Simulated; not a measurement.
Input and command of a calculation (plane waves; scalar-relativistic PAW potentials unless the input names others):

```yaml
crystal:
  lattice:
    - [2.7977951999, 0.0, 0.0]
    - [-1.3988976, 2.4229617176, 0.0]
    - [0.0, 0.0, 9.6168570938]
  atoms:
    - { symbol: Al, position: [0.0, 0.0, 0.14999233] }
    - { symbol: Al, position: [0.0, 0.0, 0.85000767] }
    - { symbol: O, position: [0.3333333333, 0.6666666667, 0.22231692] }
    - { symbol: O, position: [0.6666666667, 0.3333333333, 0.0] }
    - { symbol: O, position: [0.3333333333, 0.6666666667, 0.77768308] }
basis:
  ecutwfc: 420
kpoints:
  mp_grid: { grid: [12, 12, 4] }
hamiltonian:
  xc: pbe
  dispersion: d3bj
scf:
  occupations: { method: gaussian, width: 0.05 }
  max_iter: 50
output:
  forces: true
  eigenvalues: true
  stress: true
accuracy: 2.5
```

```bash
dft run input.yaml --threads 1 --pin off --max-ram 2560MiB --backend cpu --events-out ev --progress --plain --runs-dir out
```

**Question.** What will the program do with this input?

**Answer.** The program refuses it, because of a value of the wrong type (accuracy: not typed → 2.5). Without that key it is accepted.

Abridged log:
```
Error: YAML parse error: error: line 26 column 1: unknown variant `2.5`, expected one of low, medium, high
  --> <input>:26:1
   |
24 |   eigenvalues: true
25 |   stress: true
26 | accuracy: 2.5
   | ^ unknown variant `2.5`, expected one of low, medium, high
```